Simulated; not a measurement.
**BaGeP2O8: reading a single point**

```xyz
12
Lattice="3.9921 2.5433 0.0000 3.9921 -2.5433 0.0000 0.6676 0.0000 -7.7022" Properties=species:S:1:pos:R:3 pbc="T T T"
Ge    0.0000    0.0000    0.0000
Ba    0.3338    0.0000   -3.8511
P     3.4885    0.0000   -6.1999
P     5.1632    0.0000   -1.5023
O     2.4836    0.0000   -7.3379
O     6.1682    0.0000   -0.3643
O     2.9470    0.0000   -4.7538
O     5.7047    0.0000   -2.9484
O     4.3766    1.2701   -6.3620
O     4.2751    1.2701   -1.3402
O     4.2751   -1.2701   -1.3402
O     4.3766   -1.2701   -6.3620
```

Level: r2SCAN, no spin polarisation; 500 eV; 6×6×3 Γ-centred mesh; fermi-dirac occupations (width 0.1 eV); the program, fixed geometry.

Forces: The largest is on O8 (and as large on other atoms): 1.42 eV/Å, components (-0.50, 0.00, 1.33). It makes 0° with the line to a nearest neighbour, P4 at 1.54 Å, pointing towards it.
Formation energy: -2.56 eV an atom against the elements' usual phases (free molecules for gases, crystals otherwise, with no correction for O₂ or N₂), so it is bound against them; other compounds may still compete. Relaxing would lower it.
Stress: The pressure is -1.0 GPa (compression positive), so with the atoms held at these fractions the cell would first shrink; the forces are large, so a full relaxation may end otherwise. The principal stresses -3.9, 0.2, 0.6 GPa differ, so its shape would change too.
Electronic structure: The gap is 5.32 eV, indirect (the least direct gap found is 5.46 eV).
Band edges: Within 0.7 eV of the edges, the states project mainly on O p (98 %) below the gap and on Ge s (40 %), O p (19 %) and O s (17 %) above it.

Origin: a database entry at a rescaled volume.

Cost: the run behind this (12 atoms in its input) took 39 s of wall time on one thread (processor not recorded). The program was a development build.
